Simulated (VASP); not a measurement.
# RbCl (Pm-3m) in VASP: a series of runs

Runs on RbCl. Level: LDA. Tasks: single point, relaxation of cell and atoms.

Program: VASP 6.6.1. These are calculated values, not measurements. Logs are shortened: lines on timing, memory, paths and dates and some standing lists are left out, and cuts for length are marked.

### 1 The crystal as given

The structure is cubic, space group Pm-3m (No. 221). The conventional cell has a = 3.784 Å, b = 3.784 Å, c = 3.784 Å, α = 90.00°, β = 90.00°, γ = 90.00°. Rb (site symmetry m-3m) has 8 Cl at 3.28 Å as nearest neighbours. Cl (site symmetry m-3m) is surrounded by 8 Rb at 3.28 Å.

Measurements of this composition are mostly on another form, of space group No. 225.

### 2 Single point, LDA

Input file INCAR:

```
SYSTEM = RbCl
PREC = Accurate ; ENCUT = 520
EDIFF = 1E-6 ; ISMEAR = 0
SIGMA = 0.02 ; LREAL = .False.
LASPH = .True. ; NELM = 100
ALGO = Normal ; ISIF = 2
LWAVE = .False. ; LCHARG = .False.
GGA = CA ; NBANDS = 15
```

Input file KPOINTS:

```
Automatic mesh
0
Gamma
  6 6 6
  0 0 0
```

Input file POSCAR:

```
RbCl
1.0
    3.7840189474      0.0000000000      0.0000000000
    0.0000000000      3.7840189474      0.0000000000
    0.0000000000      0.0000000000      3.7840189474
Rb Cl
1 1
Direct
    0.0000000000      0.0000000000      0.0000000000
    0.5000000000      0.5000000000      0.5000000000
```

Potentials or basis: VASP PAW LDA potentials, release 64 (Rb_sv, Cl).

On the command line:

```sh
> cat potpaw_LDA.64/Rb_sv/POTCAR potpaw_LDA.64/Cl/POTCAR > POTCAR
> mpirun -np 1 vasp_std > vasp.out
```

OUTCAR:

```text
SYSTEM = RbCl
   PREC = Accurate
   ENCUT = 520
   EDIFF = 1E-6
   ISMEAR = 0
   LREAL = .False.
   LASPH = .True.
   NELM = 100
   ISIF = 2
   GGA = CA

 ion  position               nearest neighbor table
   1  0.000  0.000  0.000-   2 3.28   2 3.28   2 3.28   2 3.28   2 3.28   2 3.28   2 3.28   2 3.28

   2  0.500  0.500  0.500-   1 3.28   1 3.28   1 3.28   1 3.28   1 3.28   1 3.28   1 3.28   1 3.28

  LATTYP: Found a simple cubic cell.
 ALAT       =     3.7840189474

  Lattice vectors:

 A1 = (   3.7840189474,   0.0000000000,   0.0000000000)
 A2 = (   0.0000000000,   3.7840189474,   0.0000000000)
 A3 = (   0.0000000000,   0.0000000000,   3.7840189474)

Analysis of symmetry for initial positions (statically):
=====================================================================
 Subroutine PRICEL returns:
 Original cell was already a primitive cell.

 Routine SETGRP: Setting up the symmetry group for a
 simple cubic supercell.

 Subroutine GETGRP returns: Found 48 space group operations
 (whereof 48 operations were pure point group operations)
 out of a pool of 48 trial point group operations.

The static configuration has the point symmetry O_h .

Analysis of symmetry for dynamics (positions and initial velocities):
=====================================================================
 Subroutine PRICEL returns:
 Original cell was already a primitive cell.

 Routine SETGRP: Setting up the symmetry group for a
 simple cubic supercell.

 Subroutine GETGRP returns: Found 48 space group operations
 (whereof 48 operations were pure point group operations)
 out of a pool of 48 trial point group operations.

The dynamic configuration has the point symmetry O_h .

 Subroutine INISYM returns: Found 48 space group operations
 (whereof 48 operations are pure point group operations),
 and found     1 'primitive' translations

----------------------------------------------------------------------------------------

                                     Primitive cell

  volume of cell :      54.1826

  direct lattice vectors                    reciprocal lattice vectors
     3.784018947  0.000000000  0.000000000     0.264269290  0.000000000  0.000000000
     0.000000000  3.784018947  0.000000000     0.000000000  0.264269290  0.000000000
     0.000000000  0.000000000  3.784018947     0.000000000  0.000000000  0.264269290

  length of vectors
     3.784018947  3.784018947  3.784018947     0.264269290  0.264269290  0.264269290

  position of ions in fractional coordinates (direct lattice)
     0.000000000  0.000000000  0.000000000
     0.500000000  0.500000000  0.500000000

  ion indices of the primitive-cell ions
   primitive index   ion index
                 1           1
                 2           2

----------------------------------------------------------------------------------------

 KPOINTS: Automatic mesh

Automatic generation of k-mesh.
 Grid dimensions read from file:
 generate k-points for:    6    6    6

 Generating k-lattice:

  Cartesian coordinates                     Fractional coordinates (reciprocal lattice)
     0.044044882  0.000000000  0.000000000     0.166666667  0.000000000  0.000000000
     0.000000000  0.044044882  0.000000000     0.000000000  0.166666667  0.000000000
     0.000000000  0.000000000  0.044044882     0.000000000  0.000000000  0.166666667

  Length of vectors
     0.044044882  0.044044882  0.044044882

  Shift w.r.t. Gamma in fractional coordinates (k-lattice)
     0.000000000  0.000000000  0.000000000

 Subroutine IBZKPT returns following result:
 ===========================================

 Found     20 irreducible k-points:

 Following reciprocal coordinates:
            Coordinates               Weight
  0.000000  0.000000  0.000000      1.000000
  0.166667  0.000000  0.000000      6.000000
  0.333333  0.000000  0.000000      6.000000
  0.500000  0.000000  0.000000      3.000000
  0.166667  0.166667  0.000000     12.000000
  0.333333  0.166667  0.000000     24.000000
[... 12 lines left out ...]
  0.500000  0.500000  0.333333      6.000000
  0.500000  0.500000  0.500000      1.000000
   k-points           NKPTS =     20   k-points in BZ     NKDIM =     20   number of bands    NBANDS=     15
   number of dos      NEDOS =    301   number of ions     NIONS =      2
   total plane-waves  NPLWV =  21952
   dimension x,y,z NGX =    28 NGY =   28 NGZ =   28
   dimension x,y,z NGXF=    56 NGYF=   56 NGZF=   56
   ions per type =               1   1
   NGX,Y,Z   is equivalent  to a cutoff of  12.30, 12.30, 12.30 a.u.
   NGXF,Y,Z  is equivalent  to a cutoff of  24.60, 24.60, 24.60 a.u.
 SYSTEM =  RbCl
   PREC   = accura    normal or accurate (medium, high low for compatibility)
   ISTART =      0    job   : 0-new  1-cont  2-samecut
   ICHARG =      2    charge: 1-file 2-atom 10-const
   ISPIN  =      1    spin polarized calculation?
   LNONCOLLINEAR =      F non collinear calculations
   LSORBIT =      F    spin-orbit coupling
   LASPH  =      T    aspherical Exc in radial PAW
   ENCUT  =  520.0 eV  38.22 Ry    6.18 a.u.   7.04  7.04  7.04*2*pi/ulx,y,z
   NELM   =    100;   NELMIN=  2; NELMDL= -5     # of ELM steps
   EDIFF  = 0.1E-05   stopping-criterion for ELM
   LREAL  =      F    real-space projection
   EDIFFG = 0.1E-04   stopping-criterion for IOM
   NSW    =      0    number of steps for IOM
   IBRION =     -1    ionic relax: 0-MD 1-quasi-New 2-CG
   NFREE  =      0    steps in history (QN), initial steepest desc. (CG)
   ISIF   =      2    stress and relaxation
   ISYM   =      2    0-nonsym 1-usesym 2-fastsym
   POTIM  = 0.5000    time-step for ionic-motion
   TEBEG  =    0.0;   TEEND  =   0.0 temperature during run
   PSTRESS=    0.0 pullay stress
   NELECT =      16.0000    total number of electrons
   NUPDOWN=      -1.0000    fix difference up-down
   EMIN   =  10.00;   EMAX   =-10.00  energy-range for DOS
   EFERMI =   0.00;   METHOD = LEGACY
   ISMEAR =     0;   SIGMA  =   0.02  broadening in eV -4-tet -1-fermi 0-gaus
   EFERMI_NEDOS =   21; number of points for ismear=-14 and -15
   IALGO  =     38    algorithm
   IMIX   =      4    mixing-type and parameters
     AMIX     =   0.40;   BMIX     =  1.00
     AMIX_MAG =   1.60;   BMIX_MAG =  1.00
  volume/ion in A,a.u.               =      27.09       182.82
  Fermi-wavevector in a.u.,A,eV,Ry     =   1.090172  2.060126 16.170171  1.188474
  Thomas-Fermi vector in A             =   2.226390
   LORBIT       =      0    0 simple, 1 ext, 2 COOP (PROOUT), +10 PAW based schemes
   GGA     = CA    functional components
   LHFCALC =     F    Hartree Fock is set to
   AEXX    =    0.0000 exact exchange contribution
   IVDW    =     0    specifies the selected vdW correction
   LEPSILON=     F    determine dielectric tensor
   LRPA    =     F    only Hartree local field effects (RPA)
 non-spin polarized calculation
 Gauss-broadening in eV      SIGMA  =   0.02
  energy-cutoff  :      520.00
  volume of cell :       54.18
 maximum number of plane-waves:      1492
   NGX = 15   NGY = 15   NGZ = 15

 number of electron      15.9999997 magnetization

 Free energy of the ion-electron system (eV)
  ---------------------------------------------------
  ext. energy  EPLUGINS =         0.00000000
  ---------------------------------------------------
  free energy    TOTEN  =        -7.26388548 eV

  energy without entropy =       -7.26388548  energy(sigma->0) =       -7.26388548

 E-fermi :  -0.1865     XC(G=0):  -9.2011

 val. band max:       -0.3906878968   @ k =   0.5000   0.5000   0.0000
 cond. band min:       4.7279606059   @ k =   0.0000   0.0000   0.0000
 fundamental gap:      5.1186485027
 Fermi energy:        -0.1865124566

 k-point     1 :       0.0000    0.0000    0.0000
  band No.  band energies     occupation
      1     -24.6240      2.00000
      2     -12.8855      2.00000
      3      -8.5542      2.00000
      4      -8.5542      2.00000
      5      -8.5542      2.00000
      6      -0.4635      2.00000
      7      -0.4635      2.00000
      8      -0.4635      2.00000
      9       4.7280      0.00000
     10       5.4079      0.00000
     11       5.4079      0.00000
     12      10.8528      0.00000
     13      10.8528      0.00000
     14      10.8528      0.00000
     15      13.9276      0.00000

 k-point     2 :       0.1667    0.0000    0.0000
  band No.  band energies     occupation
      1     -24.6085      2.00000
      2     -12.9025      2.00000
      3      -8.6305      2.00000
      4      -8.5260      2.00000
      5      -8.5260      2.00000
      6      -1.0285      2.00000
      7      -0.5120      2.00000
      8      -0.5120      2.00000
      9       5.4770      0.00000
     10       5.6560      0.00000
     11       6.1566      0.00000
     12      10.6689      0.00000
     13      10.6689      0.00000
     14      11.0582      0.00000
     15      12.3932      0.00000

 k-point     3 :       0.3333    0.0000    0.0000
  band No.  band energies     occupation
      1     -24.5772      2.00000
      2     -12.9443      2.00000
      3      -8.7518      2.00000
      4      -8.4684      2.00000
      5      -8.4684      2.00000
      6      -1.9117      2.00000
      7      -0.6134      2.00000
      8      -0.6134      2.00000
      9       6.3426      0.00000
     10       7.0255      0.00000
     11       7.7066      0.00000
     12      10.3095      0.00000
     13      10.5391      0.00000
     14      10.5391      0.00000
     15      11.5893      0.00000
[... 271 lines left out ...]
 k-point    19 :       0.5000    0.5000    0.3333
  band No.  band energies     occupation
      1     -24.4679      2.00000
      2     -12.4960      2.00000
      3      -9.0710      2.00000
      4      -9.0710      2.00000
      5      -8.8623      2.00000
      6      -1.8054      2.00000
      7      -1.8054      2.00000
      8      -1.6365      2.00000
      9       8.1587      0.00000
     10       8.8687      0.00000
     11       8.8687      0.00000
     12       8.9002      0.00000
     13      10.7155      0.00000
     14      10.7155      0.00000
     15      13.7730      0.00000

 k-point    20 :       0.5000    0.5000    0.5000
  band No.  band energies     occupation
      1     -24.4550      2.00000
      2     -12.4513      2.00000
      3      -9.0153      2.00000
      4      -9.0153      2.00000
      5      -9.0153      2.00000
      6      -1.9661      2.00000
      7      -1.9661      2.00000
      8      -1.9661      2.00000
      9       9.5472      0.00000
     10       9.5472      0.00000
     11       9.5472      0.00000
     12       9.7628      0.00000
     13       9.7628      0.00000
     14       9.7628      0.00000
     15      13.8363      0.00000

------------------------ aborting loop because EDIFF is reached ----------------------------------------

  FORCE on cell =-STRESS in cart. coord.  units (eV):
  Direction    XX          YY          ZZ          XY          YZ          ZX
  --------------------------------------------------------------------------------------
  -------------------------------------------------------------------------------------
  Total        0.0276187      0.0276187      0.0276187      0.0000000     -0.0000000     -0.0000000
  in kB        0.8166830      0.8166830      0.8166830      0.0000000     -0.0000000     -0.0000000
  external PRESSURE =       0.8166830 kB  Pullay stress =       0.0000000 kB

 VOLUME and BASIS-vectors are now :
 -----------------------------------------------------------------------------
  energy-cutoff  :      520.00
  volume of cell :       54.18
      direct lattice vectors                 reciprocal lattice vectors
     3.784018947  0.000000000  0.000000000     0.264269290  0.000000000  0.000000000
     0.000000000  3.784018947  0.000000000     0.000000000  0.264269290  0.000000000
     0.000000000  0.000000000  3.784018947     0.000000000  0.000000000  0.264269290

 POSITION                                       TOTAL-FORCE (eV/Angst)
 -----------------------------------------------------------------------------------
      0.00000      0.00000      0.00000         0.000000      0.000000      0.000000
      1.89201      1.89201      1.89201         0.000000      0.000000      0.000000
 -----------------------------------------------------------------------------------
    total drift:                               -0.000000      0.000000      0.000000

  FREE ENERGIE OF THE ION-ELECTRON SYSTEM (eV)
  ---------------------------------------------------
  free  energy   TOTEN  =        -7.2638854789 eV

  energy  without entropy=       -7.2638854789  energy(sigma->0) =       -7.26388548
```

Wall time 7.1 s (1 thread of Intel Xeon Platinum 8488C (Sapphire Rapids), shared host); peak memory 0.14 GiB.

Results:

```
Free energy            : -7.2639 eV
Pressure               : 0.1 GPa
Band gap on the k mesh : 5.12 eV, indirect (least direct gap 5.19 eV)
```

Levels at points of the mesh, in eV from the valence-band top:
| k point | band 5 | band 6 | band 7 | band 8 | band 9 | band 10 | band 11 | band 12 |
| --- | --- | --- | --- | --- | --- | --- | --- | --- |
| (0.00, 0.00, 0.00) | -8.16 | -0.07 | -0.07 | -0.07 | 5.12 | 5.80 | 5.80 | 11.24 |
| (0.50, 0.00, 0.00) | -8.05 | -1.89 | -0.28 | -0.28 | 7.34 | 8.53 | 8.73 | 9.60 |
| (0.50, 0.50, 0.00) | -7.97 | -0.93 | -0.93 | 0.00 | 5.95 | 6.80 | 8.78 | 8.78 |
| (0.50, 0.50, 0.50) | -8.62 | -1.58 | -1.58 | -1.58 | 9.94 | 9.94 | 9.94 | 10.15 |

A k mesh can miss the band edges.

### 3 Relaxation of cell and atoms, LDA

This run uses another cell than the first one, of 26.16 Å³/atom, 0.966 times its volume.

Input file INCAR:

```
  PREC = Accurate
  ENCUT = 600
  EDIFF = 1E-6
  ISMEAR = 0
  SIGMA = 0.02
  LREAL = F
  LASPH = T
  NELM = 60
  ALGO = Normal
  ISIF = 3
  LWAVE = F
  LCHARG = F
  IBRION = 2
  NSW = 100
  EDIFFG = -0.005
```

Input file KPOINTS:

```
regular mesh
0
Gamma
  6 6 6
```

Input file POSCAR:

```
RbCl
1.0
    3.7400000000      0.0000000000      0.0000000000
    0.0000000000      3.7400000000      0.0000000000
    0.0000000000      0.0000000000      3.7400000000
Rb Cl
1 1
Direct
    0.0000000000      0.0000000000      0.0000000000
    0.5000000000      0.5000000000      0.5000000000
```

Potentials or basis: VASP PAW LDA potentials, release 64 (Rb_sv, Cl).

On the command line:

```sh
> cat potpaw_LDA.64/Rb_sv/POTCAR potpaw_LDA.64/Cl/POTCAR > POTCAR
> mpirun -np 1 vasp_std > vasp.out
```

OUTCAR:

```text
PREC = Accurate
   ENCUT = 600
   EDIFF = 1E-6
   ISMEAR = 0
   LREAL = F
   LASPH = T
   NELM = 60
   ISIF = 3
   IBRION = 2
   NSW = 100
   EDIFFG = -0.005

 ion  position               nearest neighbor table
   1  0.000  0.000  0.000-   2 3.24   2 3.24   2 3.24   2 3.24   2 3.24   2 3.24   2 3.24   2 3.24

   2  0.500  0.500  0.500-   1 3.24   1 3.24   1 3.24   1 3.24   1 3.24   1 3.24   1 3.24   1 3.24

  LATTYP: Found a simple cubic cell.
 ALAT       =     3.7400000000

  Lattice vectors:

 A1 = (   3.7400000000,   0.0000000000,   0.0000000000)
 A2 = (   0.0000000000,   3.7400000000,   0.0000000000)
 A3 = (   0.0000000000,   0.0000000000,   3.7400000000)

Analysis of symmetry for initial positions (statically):
=====================================================================
 Subroutine PRICEL returns:
 Original cell was already a primitive cell.
[... 177 lines left out ...]
  in kB       11.7638463     11.7638463     11.7638463      0.0000000      0.0000000     -0.0000000
  external PRESSURE =      11.7638463 kB  Pullay stress =       0.0000000 kB
[... 95 lines left out ...]
--------------------------------------- Ionic step        4  -------------------------------------------

 number of electron      16.0000001 magnetization

 Free energy of the ion-electron system (eV)
  ---------------------------------------------------
  ext. energy  EPLUGINS =         0.00000000
  ---------------------------------------------------
  free energy    TOTEN  =        -7.26404168 eV

  energy without entropy =       -7.26404168  energy(sigma->0) =       -7.26404168

 E-fermi :  -0.2591     XC(G=0):  -9.1796

 val. band max:       -0.4172122453   @ k =   0.5000   0.5000   0.0000
 cond. band min:       4.6749975067   @ k =   0.0000   0.0000   0.0000
 fundamental gap:      5.0922097520
 Fermi energy:        -0.2591207838

 k-point     1 :       0.0000    0.0000    0.0000
  band No.  band energies     occupation
      1     -24.6581      2.00000
      2     -12.9034      2.00000
      3      -8.5904      2.00000
      4      -8.5904      2.00000
      5      -8.5904      2.00000
      6      -0.4915      2.00000
      7      -0.4915      2.00000
      8      -0.4915      2.00000
      9       4.6750      0.00000
     10       5.3871      0.00000
     11       5.3871      0.00000
     12      10.8098      0.00000
[... 312 lines left out ...]
  FREE ENERGIE OF THE ION-ELECTRON SYSTEM (eV)
  ---------------------------------------------------
  free  energy   TOTEN  =        -7.2640416753 eV

  energy  without entropy=       -7.2640416753  energy(sigma->0) =       -7.26404168

 reached required accuracy - stopping structural energy minimisation
```

Wall time 19 s (1 thread of Intel Xeon Platinum 8488C (Sapphire Rapids), shared host); peak memory 0.15 GiB.

Results:

* Free energy: -7.2640 eV
* Relaxed volume: 27.22 Å³/atom
* Relaxed cell: a = 3.790 Å, b = 3.790 Å, c = 3.790 Å, α = 90.00°, β = 90.00°, γ = 90.00°
* Space group after relaxing (to 0.05 Å): Pm-3m (No. 221)
* Energy gained by relaxing: 3.7 meV/atom
* Ionic steps: 4
* Pressure after relaxing: 0.0 GPa
* Band gap on the k mesh: 5.09 eV, indirect (least direct gap 5.17 eV)

The path:
| step | energy change (eV) | largest force (eV/Å) | pressure (GPa) | volume (Å³) |
| --- | --- | --- | --- | --- |
| 1 | 0.0000 | 0.0000 | 1.18 | 52.31 |
| 2 | -0.0068 | 0.0000 | 0.34 | 53.78 |
| 3 | -0.0074 | 0.0000 | -0.07 | 54.58 |
| 4 | -0.0074 | 0.0000 | -0.01 | 54.44 |

Final structure:
```
CELL_PARAMETERS angstrom
3.79007 0.00000 0.00000
0.00000 3.79007 0.00000
0.00000 0.00000 3.79007
ATOMIC_POSITIONS crystal
Rb 0.00000 0.00000 0.00000
Cl 0.50000 0.50000 0.50000
```
